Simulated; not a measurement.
# SiC (Moissanite 3C) (F-43m): a series of runs

One crystal, SiC (Moissanite 3C), is run at these levels: revPBE0; tasks: band structure, single point, equation of state.

All numbers are computed with an electronic-structure code; they aren't measurements. Logs are shortened: lines on timing, memory, paths and dates and some standing lists are left out, and cuts for length are marked.

**The experiment to reproduce.**

From “Insight into the structural, elastic and electronic properties of a new orthorhombic 6O-SiC polytype”, 2020, pmc:7200658, for a bulk crystal of SiC: band gap 2.4 eV (indirect).

The results are compared with them further down.

### Step 1. The structure

It takes space group F-43m (No. 216, cubic). Conventional cell: a = 4.358 Å, b = 4.358 Å, c = 4.358 Å, α = 90.00°, β = 90.00°, γ = 90.00°. Si (site symmetry -43m) is surrounded by 4 C at 1.89 Å. C (site symmetry -43m) is surrounded by 4 Si at 1.89 Å.

### Step 2. Band structure, revPBE0

input.yaml

```yaml
crystal:
  lattice:
    - [0.0, 2.179, 2.179]
    - [2.179, 0.0, 2.179]
    - [2.179, 2.179, 0.0]
  atoms:
    - { symbol: Si, position: [0.0, 0.0, 0.0] }
    - { symbol: C, position: [0.75, 0.75, 0.75] }
hamiltonian:
  xc: revpbe0
  pseudopotentials: { kind: paw }
kpoints:
  mp_grid: { grid: [6, 6, 6] }
  band_path:
    path:
      - [[0.0, 0.0, 0.0], [0.5, 0.0, 0.5], [0.5, 0.25, 0.75], [0.375, 0.375, 0.75], [0.0, 0.0, 0.0], [0.5, 0.5, 0.5], [0.625, 0.25, 0.625], [0.5, 0.25, 0.75], [0.5, 0.5, 0.5], [0.375, 0.375, 0.75]]
      - [[0.625, 0.25, 0.625], [0.5, 0.0, 0.5]]
    npoints: 4
scf:
  occupations: { method: fermi_dirac, width: 0.05 }
  n_extra_bands: 6
output:
  forces: true
  stress: true
  eigenvalues: true
  fatbands: false
  write_density: true
  write_potential: true
  elf: true
  volumetric_format: npy
```

Potentials or basis: built-in PAW.

Launch:

```
$ dft run input.yaml --threads 2 --pin off --max-ram 5632MiB --backend cpu --events-out ev --progress --plain --runs-dir out
```

Output:

```text
[... 2 lines left out ...]
Warning: RAYON_NUM_THREADS=2 ignored (pool sized by the plan → 2); use --threads N
scf.n_extra_bands = 6 over 4 filled bands (N_el = 8.0): the run solves 10 bands
Engine: dft, aarch64-unknown-linux-gnu
Pseudopotentials: kind: paw
Pseudopotential: Si, paw, valence charge 4, recommended cutoff 420 eV (normal), Si.paw
Pseudopotential: C, paw, valence charge 4, recommended cutoff 420 eV (normal), C.paw
Functional definition: revPBE0
  parameter a = 0.25
  parameter kappa = 1.245
  parameter beta = 0.06672455060314922
  exchange = (1 - a)*pbe_x(kappa = kappa, mu = beta*pi^2/3) + a*exact_x
  correlation = pbe_c(beta = beta)
Crystal: 2 atoms, lattice volume = 20.692 Å³
Basis set: ecut = 420 eV, 411 PW (Γ), exchange–correlation on 48×48×48 points (8 copies of the dense FFT grid, shifted against one another)
Bands: 10, of which v1, the nominal top of the filled ones, is band 4 counted from 1 (3 counted from 0)
Symmetry: 24 space group operations
Space group: F-43m (ITA 216), of the structure as read, at distance tolerance 2.7e-5 Å
k-points: 16 of 216 (time reversal used)
Non-local potential: Si, projectors of the file, l = 0: 2, l = 1: 2, l = 2: 2
Non-local potential: C, projectors of the file, l = 0: 2, l = 1: 2, l = 2: 1
PAW form: soft (Blöchl's): semilocal exchange-correlation on the pseudo side does not see the compensation charge
PAW frozen core: Si, regenerated for the run's functional, and the local potential with it (the file was generated under x = pbe(κ = 0.804, μ = 0.2195149727645171), c = pbe(β = 0.06672455060314922))
PAW frozen core: C, regenerated for the run's functional, and the local potential with it (the file was generated under x = pbe(κ = 0.804, μ = 0.2195149727645171), c = pbe(β = 0.06672455060314922))
PAW one-centre angular grid: Si, 110 points (default); XC on 64 Gauss nodes
PAW one-centre angular grid: C, 110 points (default); XC on 64 Gauss nodes
Initial density: superposition of atomic densities (neutral atoms: chi_scale 0, normalization atom), corrected by the library's trained network
Initial wavefunctions: pseudopotential atomic-orbital guess
Functional: x = revpbe(κ = 1.245, μ = 0.2195149727645171), c = pbe(β = 0.06672455060314922), warm-up for x = 0.75 revpbe(κ = 1.245, μ = 0.2195149727645171) + 0.25 exact, c = pbe(β = 0.06672455060314922)
SCF iter   1: F=—  HF=-890.252871 eV  |F-HF|=—  |Δ(HF+E_count)|=         —  Δρ=2.67e-3  dr2=8.46e-4  ethr=1.77e-3  ⟨swp⟩=6.9  Hψ=778  notcnv=0
preconditioner: auto → none  [insulator: Δε(μ)=1.339 eV  Ē_g=16.308 eV  σ=0.050 eV  W_gap=1.00  n_scr=0 (ndim 8)  ℏωp=23.1 eV  f_vac=0.000  D(μ)=0.00/eV (n_scr^D=0)]
SCF iter   2: F=-890.252693 eV  HF=-890.252699 eV  |F-HF|=5.98e-6  |Δ(HF+E_count)|=   1.71e-4  Δρ=1.01e-3  dr2=1.07e-4  ethr=1.06e-5  ⟨swp⟩=2.8  Hψ=265  notcnv=0  defer=9
SCF 1 stopped early in 2 iterations: F = -890.252693 eV  dr2 = 1.07e-4
Initial density: handed on by an earlier stage of this run
Initial wavefunctions: those handed on with the density
Functional: x = 0.75 revpbe(κ = 1.245, μ = 0.2195149727645171) + 0.25 exact, c = pbe(β = 0.06672455060314922)
Frozen-core exchange: fock
SCF iter   1: F=—  HF=-890.353940 eV  |F-HF|=—  |Δ(HF+E_count)|=         —  Δρ=5.90e-3  dr2=4.31e-3  ethr=1.34e-5  ⟨swp⟩=5.9  Hψ=700  notcnv=0
preconditioner: auto → none  [insulator: Δε(μ)=2.916 eV  Ē_g=19.156 eV  σ=0.050 eV  W_gap=1.00  n_scr=0 (ndim 8)  ℏωp=23.1 eV  f_vac=0.000  D(μ)=0.00/eV (n_scr^D=0)]
SCF iter   2: F=—  HF=-890.352365 eV  |F-HF|=—  |Δ(HF+E_count)|=   1.58e-3  Δρ=2.75e-3  dr2=1.12e-3  ethr=1.34e-5  ⟨swp⟩=2.0  Hψ=224  notcnv=0
SCF iter   3: F=—  HF=-890.354945 eV  |F-HF|=—  |Δ(HF+E_count)|=   2.58e-3  Δρ=7.32e-4  dr2=1.36e-4  ethr=9.39e-6  ⟨swp⟩=2.8  Hψ=256  notcnv=0
SCF iter   4: F=—  HF=-890.354916 eV  |F-HF|=—  |Δ(HF+E_count)|=   2.90e-5  Δρ=2.60e-4  dr2=2.10e-5  ethr=1.41e-6  ⟨swp⟩=3.0  Hψ=270  notcnv=0
SCF iter   5: F=—  HF=-890.354956 eV  |F-HF|=—  |Δ(HF+E_count)|=   4.08e-5  Δρ=1.35e-4  dr2=3.68e-6  ethr=1.73e-7  ⟨swp⟩=2.6  Hψ=265  notcnv=0
iter 6 solved again at ethr=3.14e-9 eV; its pass at ethr=3.69e-8 eV (dr2=2.51e-7 eV) is discarded
SCF iter   6: F=-890.354955 eV  HF=-890.354956 eV  |F-HF|=3.34e-7  |Δ(HF+E_count)|=   7.70e-7  Δρ=3.73e-5  dr2=9.76e-7  ethr=3.14e-9  ⟨swp⟩=2.6  Hψ=604  notcnv=0  defer=3
SCF 2 stopped early in 6 iterations: F = -890.354955 eV  dr2 = 9.76e-7
hybrid outer 1: dexx = +3.280e-3 eV, tail = 3.90e-6 eV
Frozen-core exchange: fock
SCF iter   1: F=—  HF=-890.354947 eV  |F-HF|=—  |Δ(HF+E_count)|=         —  Δρ=2.48e-5  dr2=1.32e-7  ethr=2.44e-7  ⟨swp⟩=3.9  Hψ=387  notcnv=0
preconditioner: auto → none  [insulator: Δε(μ)=2.961 eV  Ē_g=19.159 eV  σ=0.050 eV  W_gap=1.00  n_scr=0 (ndim 8)  ℏωp=23.1 eV  f_vac=0.000  D(μ)=0.00/eV (n_scr^D=0)]
SCF iter   2: F=-890.354947 eV  HF=-890.354947 eV  |F-HF|=2.84e-9  |Δ(HF+E_count)|=   2.54e-8  Δρ=7.94e-6  dr2=7.27e-9  ethr=1.57e-9  ⟨swp⟩=2.9  Hψ=260  notcnv=0
SCF 3 converged in 2 iterations: F = -890.354947 eV  dr2 = 7.27e-9
  Residual-converged pass: ⟨swp⟩=3.1  Hψ=287  notcnv=0  max |occ|·‖R‖ = 2.2e-6 eV (tolerance 2.4e-6 eV)  dr2=7.18e-9  dr2_onsite=2.31e-10  max |Δocc| = 8.1e-22
hybrid outer 2: dexx = +2.897e-8 eV, tail = 1.58e-8 eV, Δε = 1.10e-3 eV (about 9.38e-5 eV left of the loop's levels)
NSCF: frozen V_eff on 42 k-points
hybrid SCF converged: 2 outer / 8 inner (+2 warm-up), last move |dexx| = 2.90e-8 eV, tail = 1.58e-8 eV
Stability not checked: this state was not tested for a lower state beside it, because the functional holds exact exchange (a hybrid, or Hartree-Fock), whose exchange loop this test does not read (fock_operator; see scf.lower_state_search)
Free energy (F): -890.354947 eV
Frozen-core exchange: fock
Harris-Foulkes:  -890.354947 eV  (|F-HF|=2.84e-9)
Internal energy: -890.354947 eV  (E = F + TS)
E sigma→0 (E₀):  -890.354947 eV
Fermi energy:    10.036776 eV
--- Per-component energies (eV) ---
  E_band       = 16.286861
  E_kinetic    = 135.723631
  E_local      = -102.582270  (includes V_loc(G=0)·N_el)
  E_nonlocal   = 49.778329
  E_hartree    = 32.187471
  E_xc         = -81.942639
  E_vxc        = -85.013438  (∫ρ·V_xc dr)
  E_exx        = -18.502402  (= α·E_x^exact, valence–valence)
  E_paw        = -620.135200  (= ΣΔE_a)
  E_vpaw       = -8.989525  (= ΣTr[D̂ρ^β])
  E_aug_tail   = 0.000011  (compensation charges beyond the density's cutoff)
  E_ewald      = -284.783780
  E_core_change = -0.098098  (= ΣΔE_core)
  E_smearing   = -0.000000  (= −TS)
  E_closure    = -0.000000  (closes the sum)
  Σ components = -890.354947   (vs F -890.354947, Δ=0.00e0)
--- Forces (eV/Å), atoms counted from 1 ---
  atom   1  Si    -0.00000000     0.00000000    -0.00000000
  atom   2  C      0.00000000    -0.00000000     0.00000000
  max |Σ_I F_I| component: 1.85e-16 eV/Å
--- Stress (GPa, compression-positive) ---
        0.352787       0.000000      -0.000000
        0.000000       0.352787       0.000000
       -0.000000       0.000000       0.352787
  P = ⅓ Tr σ = 0.3528 GPa (3.528 kbar)
--- Band table (eV; the first three rows and the last of 16) ---
  k-point 0: bands = ["-8.4922", "8.5564", "8.5564", "8.5564", "16.8252", "17.9271", "17.9271", "17.9271", "25.3584", "25.3584"]
  k-point 1: bands = ["-7.9065", "5.9503", "8.1970", "8.1970", "16.9129", "18.4984", "18.4984", "19.1231", "23.7306", "23.7306"]
  k-point 2: bands = ["-6.2524", "1.7320", "7.6281", "7.6281", "16.2187", "18.2661", "18.2661", "20.8102", "25.1907", "25.1907"]
  k-point 15: bands = ["-2.9197", "0.5497", "3.6137", "3.8006", "14.3358", "17.6724", "21.7635", "23.2286", "25.4752", "28.8736"]
```

It took 48 s on 2 threads of Arm Neoverse V1, shared host; peak memory 0.58 GiB.

What came out:

```yaml
Free_energy: -890.3549 eV
Pressure: 0.4 GPa
Band_gap_on_the_k_mesh: 2.96 eV, indirect (least direct gap 6.47 eV)
Band_gap_along_the_path: 2.96 eV, indirect (least direct gap 6.47 eV)
```

Levels at the corners of the path, in eV from the valence-band top:
```
point  band 1  band 2  band 3  band 4  band 5  band 6  band 7  band 8  band 9
    Γ  -17.05    0.00    0.00    0.00    8.27    9.37    9.37    9.37   16.80
    X  -11.65   -8.57   -3.51   -3.51    2.96    6.15   16.75   16.75   17.58
    W  -11.41   -7.71   -5.48   -5.09    7.11   11.70   11.84   11.85   16.98
    K  -11.66   -7.99   -6.07   -2.85    4.84    9.87   14.32   15.01   15.60
    Γ  -17.05    0.00    0.00    0.00    8.27    9.37    9.37    9.37   16.80
    L  -13.21   -9.40   -1.16   -1.16    7.40    9.25    9.25   12.34   18.72
    U  -11.66   -7.99   -6.07   -2.85    4.84    9.87   14.32   15.01   15.60
    W  -11.41   -7.71   -5.48   -5.09    7.11   11.70   11.84   11.85   16.98
    L  -13.21   -9.40   -1.16   -1.16    7.40    9.25    9.25   12.34   18.72
    K  -11.66   -7.99   -6.07   -2.85    4.84    9.87   14.32   15.01   15.60
    U  -11.66   -7.99   -6.07   -2.85    4.84    9.87   14.32   15.01   15.60
    X  -11.65   -8.57   -3.51   -3.51    2.96    6.15   16.75   16.75   17.58
```

Caveat: the PAW data sets come from PBE, with cores solved anew for the run's functional, which leaves a small shift of forces and pressure; the thresholds are loose for stress.

### Step 3. Single point, revPBE0, 9.73 Å³/atom (volume scaled by 0.94)

input.yaml

```yaml
crystal:
  lattice:
    - [0.0, 2.1345181309, 2.1345181309]
    - [2.1345181309, 0.0, 2.1345181309]
    - [2.1345181309, 2.1345181309, 0.0]
  atoms:
    - { symbol: Si, position: [0.0, 0.0, 0.0] }
    - { symbol: C, position: [0.75, 0.75, 0.75] }
hamiltonian:
  xc: revpbe0
  pseudopotentials: { kind: paw }
kpoints:
  mp_grid: { grid: [5, 5, 5] }
scf:
  occupations: { method: fermi_dirac, width: 0.05 }
output:
  forces: true
  stress: true
  eigenvalues: true
```

Potentials or basis: built-in PAW.

Launch:

```
$ dft run input.yaml --threads 2 --pin off --max-ram 5632MiB --backend cpu --events-out ev --progress --plain --runs-dir out
```

Run time: 3.4 s. Hardware: 2 threads of Arm Neoverse V1, shared host; peak memory 0.44 GiB.

The run converged. Its results:

- Free energy: -890.2708 eV
- Pressure: 16.5 GPa
- Band gap on the k mesh: 3.47 eV, indirect (least direct gap 6.87 eV)

Caveat: the k mesh is coarse (spacing up to 0.51 Å⁻¹), so the values aren't converged; odd divisions of the mesh miss points on the zone boundary, where band edges often lie, so the gap on the mesh can be too wide; the PAW data sets come from PBE, with cores solved anew for the run's functional, which leaves a small shift of forces and pressure; the thresholds are loose for stress.

### Step 4. Single point, revPBE0, 9.93 Å³/atom (volume scaled by 0.96)

Changes to input.yaml since step 3:

```diff
@@ -2,5 +2,5 @@
   lattice:
-    - [0.0, 2.1345181309, 2.1345181309]
-    - [2.1345181309, 0.0, 2.1345181309]
-    - [2.1345181309, 2.1345181309, 0.0]
+    - [0.0, 2.149550444, 2.149550444]
+    - [2.149550444, 0.0, 2.149550444]
+    - [2.149550444, 2.149550444, 0.0]
   atoms:
```

Launch:

```
$ dft run input.yaml --threads 2 --pin off --max-ram 5632MiB --backend cpu --events-out ev --progress --plain --runs-dir out
```

Run time: 3.5 s. Hardware: 2 threads of Arm Neoverse V1, shared host; peak memory 0.44 GiB.

It converged, with:

```
Free energy            : -890.3057 eV
Pressure               : 10.6 GPa
Band gap on the k mesh : 3.47 eV, indirect (least direct gap 6.83 eV)
```

Caveat: the k mesh is coarse (spacing up to 0.51 Å⁻¹), so the values aren't converged; odd divisions of the mesh miss points on the zone boundary, where band edges often lie, so the gap on the mesh can be too wide; the PAW data sets come from PBE, with cores solved anew for the run's functional, which leaves a small shift of forces and pressure; the thresholds are loose for stress.

### Step 5. Single point, revPBE0, 10.14 Å³/atom (volume scaled by 0.98)

Changes to input.yaml since step 4:

```diff
@@ -2,5 +2,5 @@
   lattice:
-    - [0.0, 2.149550444, 2.149550444]
-    - [2.149550444, 0.0, 2.149550444]
-    - [2.149550444, 2.149550444, 0.0]
+    - [0.0, 2.1643753983, 2.1643753983]
+    - [2.1643753983, 0.0, 2.1643753983]
+    - [2.1643753983, 2.1643753983, 0.0]
   atoms:
```

Launch:

```
$ dft run input.yaml --threads 2 --pin off --max-ram 5632MiB --backend cpu --events-out ev --progress --plain --runs-dir out
```

Run time: 3.5 s. Hardware: 2 threads of Arm Neoverse V1, shared host; peak memory 0.44 GiB.

Results (log left out):

```
Free energy            : -890.3263 eV
Pressure               : 5.3 GPa
Band gap on the k mesh : 3.48 eV, indirect (least direct gap 6.79 eV)
```

Caveat: the k mesh is coarse (spacing up to 0.50 Å⁻¹), so the values aren't converged; odd divisions of the mesh miss points on the zone boundary, where band edges often lie, so the gap on the mesh can be too wide; the PAW data sets come from PBE, with cores solved anew for the run's functional, which leaves a small shift of forces and pressure; the thresholds are loose for stress.

### Step 6. Single point, revPBE0, 10.35 Å³/atom

Changes to input.yaml since step 5:

```diff
@@ -2,5 +2,5 @@
   lattice:
-    - [0.0, 2.1643753983, 2.1643753983]
-    - [2.1643753983, 0.0, 2.1643753983]
-    - [2.1643753983, 2.1643753983, 0.0]
+    - [0.0, 2.179, 2.179]
+    - [2.179, 0.0, 2.179]
+    - [2.179, 2.179, 0.0]
   atoms:
@@ -19 +19,5 @@
   eigenvalues: true
+  write_density: true
+  write_potential: true
+  elf: true
+  volumetric_format: npy
```

Potentials or basis: built-in PAW.

Launch:

```
$ dft run input.yaml --threads 2 --pin off --max-ram 5632MiB --backend cpu --events-out ev --progress --plain --runs-dir out
```

Run time: 3.5 s. Hardware: 2 threads of Arm Neoverse V1, shared host; peak memory 0.44 GiB.

It converged, with:

```
Free energy            : -890.3335 eV
Pressure               : 0.4 GPa
Band gap on the k mesh : 3.47 eV, indirect (least direct gap 6.75 eV)
```

Caveat: the k mesh is coarse (spacing up to 0.50 Å⁻¹), so the values aren't converged; odd divisions of the mesh miss points on the zone boundary, where band edges often lie, so the gap on the mesh can be too wide; the PAW data sets come from PBE, with cores solved anew for the run's functional, which leaves a small shift of forces and pressure; the thresholds are loose for stress.

### Step 7. Single point, revPBE0, 10.55 Å³/atom (volume scaled by 1.02)

Changes to input.yaml since step 6:

```diff
@@ -2,5 +2,5 @@
   lattice:
-    - [0.0, 2.179, 2.179]
-    - [2.179, 0.0, 2.179]
-    - [2.179, 2.179, 0.0]
+    - [0.0, 2.1934308841, 2.1934308841]
+    - [2.1934308841, 0.0, 2.1934308841]
+    - [2.1934308841, 2.1934308841, 0.0]
   atoms:
```

Launch:

```
$ dft run input.yaml --threads 2 --pin off --max-ram 5632MiB --backend cpu --events-out ev --progress --plain --runs-dir out
```

Run time: 3.8 s. Hardware: 2 threads of Arm Neoverse V1, shared host; peak memory 0.46 GiB.

It converged, with:

```yaml
Free_energy: -890.3288 eV
Pressure: -4.0 GPa
Band_gap_on_the_k_mesh: 3.47 eV, indirect (least direct gap 6.71 eV)
```

Caveat: the k mesh is coarse (spacing up to 0.50 Å⁻¹), so the values aren't converged; odd divisions of the mesh miss points on the zone boundary, where band edges often lie, so the gap on the mesh can be too wide; the PAW data sets come from PBE, with cores solved anew for the run's functional, which leaves a small shift of forces and pressure; the thresholds are loose for stress.

### Step 8. Single point, revPBE0, 10.76 Å³/atom (volume scaled by 1.04)

input.yaml

```yaml
crystal:
  lattice:
    - [0.0, 2.2076743409, 2.2076743409]
    - [2.2076743409, 0.0, 2.2076743409]
    - [2.2076743409, 2.2076743409, 0.0]
  atoms:
    - { symbol: Si, position: [0.0, 0.0, 0.0] }
    - { symbol: C, position: [0.75, 0.75, 0.75] }
hamiltonian:
  xc: revpbe0
  pseudopotentials: { kind: paw }
kpoints:
  mp_grid: { grid: [5, 5, 5] }
scf:
  occupations: { method: fermi_dirac, width: 0.05 }
output:
  forces: true
  stress: true
  eigenvalues: true
```

Launch:

```
$ dft run input.yaml --threads 2 --pin off --max-ram 5632MiB --backend cpu --events-out ev --progress --plain --runs-dir out
```

Run time: 4.3 s. Hardware: 2 threads of Arm Neoverse V1, shared host; peak memory 0.46 GiB.

It converged, with:

```
Free energy            : -890.3131 eV
Pressure               : -8.0 GPa
Band gap on the k mesh : 3.47 eV, indirect (least direct gap 6.68 eV)
```

Caveat: the k mesh is coarse (spacing up to 0.49 Å⁻¹), so the values aren't converged; odd divisions of the mesh miss points on the zone boundary, where band edges often lie, so the gap on the mesh can be too wide; the PAW data sets come from PBE, with cores solved anew for the run's functional, which leaves a small shift of forces and pressure; the thresholds are loose for stress.

### Step 9. Single point, revPBE0, 10.97 Å³/atom (volume scaled by 1.06)

Changes to input.yaml since step 8:

```diff
@@ -2,5 +2,5 @@
   lattice:
-    - [0.0, 2.2076743409, 2.2076743409]
-    - [2.2076743409, 0.0, 2.2076743409]
-    - [2.2076743409, 2.2076743409, 0.0]
+    - [0.0, 2.2217363401, 2.2217363401]
+    - [2.2217363401, 0.0, 2.2217363401]
+    - [2.2217363401, 2.2217363401, 0.0]
   atoms:
@@ -19 +19,5 @@
   eigenvalues: true
+  write_density: true
+  write_potential: true
+  elf: true
+  volumetric_format: npy
```

Potentials or basis: built-in PAW.

Launch:

```
$ dft run input.yaml --threads 2 --pin off --max-ram 5632MiB --backend cpu --events-out ev --progress --plain --runs-dir out
```

Run time: 4.5 s. Hardware: 2 threads of Arm Neoverse V1, shared host; peak memory 0.49 GiB.

Results (log left out):

```
Free energy            : -890.2879 eV
Pressure               : -11.6 GPa
Band gap on the k mesh : 3.47 eV, indirect (least direct gap 6.64 eV)
```

Caveat: the k mesh is coarse (spacing up to 0.49 Å⁻¹), so the values aren't converged; odd divisions of the mesh miss points on the zone boundary, where band edges often lie, so the gap on the mesh can be too wide; the PAW data sets come from PBE, with cores solved anew for the run's functional, which leaves a small shift of forces and pressure; the thresholds are loose for stress.

### Step 10. Equation of state, revPBE0

This step only gathers the single runs of the series.

What came out:

| Item | Value |
| --- | --- |
| Equilibrium volume | 10.36 Å³/atom |
| Bulk modulus | 230 GPa |
| Pressure derivative of the bulk modulus | 3.9 (rough: it moves with the points fitted) |

Energy against volume, from the lowest point:
```csv
volume (Å³/atom),energy (meV/atom)
9.725,31.32
9.932,13.88
10.139,3.59
10.346,0.00
10.553,2.35
10.760,10.17
10.967,22.82
```

Caveat: the k mesh is coarse (spacing up to 0.50 Å⁻¹), so the values aren't converged; the potentials were made for another functional, which shifts forces and pressure.

### Step 11. Comparison with measurements

Step 2. Against the measured gap of SiC, 2.4 eV (indirect; quoted in “Insight into the structural, elastic and electronic properties of a new orthorhombic 6O-SiC polytype”, 2020, pmc:7200658), the calculated 2.96 eV is off by +0.56 eV. The value is that of revPBE0, without temperature or zero-point motion.
